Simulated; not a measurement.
The system is Mn3SnN.

```
Sn Mn N
1.0
     4.06000    0.00000    0.00000
     0.00000    4.06000    0.00000
     0.00000    0.00000    4.06000
Sn Mn N
1 3 1
Direct
  0.00000 0.00000 0.00000
  0.50000 0.50000 0.00000
  0.50000 0.00000 0.50000
  0.00000 0.50000 0.50000
  0.50000 0.50000 0.50000
```

Base run:

| Quantity | Value |
| --- | --- |
| Program | unnamed code |
| Functional | PBE |
| Potentials or basis | built-in PAW |
| Cutoff | 420 eV (not typed: the program's choice for these potentials) |
| k mesh | 6 × 6 × 6 |
| Occupations | fermi-dirac, width 0.05 eV |
| Spin | collinear spin, ferromagnetic start |
| Starting moments | [0.0, 4.0, 4.0, 4.0, 0.0] μB |
| Fixed moment | 12 μB |

Its results: pressure 16.0 GPa; site moments Sn +0.09; Mn +3.27; N +0.14 μB.

Question: The run is repeated on the same cell with these changes: fixed moment from 12 μB to 6 μB; moments at the start from [0.0, 4.0, 4.0, 4.0, 0.0] to [0.0, 2.0, 2.0, 2.0, 0.0]. What comes out?

Answer: Pressure -15.4 GPa; site moments Sn -0.15; Mn +1.90; N -0.12 μB.

Caveats: the total moment is fixed, so each spin has its own Fermi level; only a ferromagnetic start was run, and an antiferromagnetic order may lie lower in energy; the thresholds are loose for stress.

Time and hardware: of two timed runs behind this (PBE single point; inputs of 5 atoms), the shorter took 4.3 s of wall time and the longer 4.5 s, on 2 threads of Arm Neoverse V1. Launch command: `dft run input.yaml --threads 2 --pin off --max-ram 5632MiB --backend cpu --events-out ev --progress --plain --runs-dir out`. The hosts were shared, and the program was a development build.
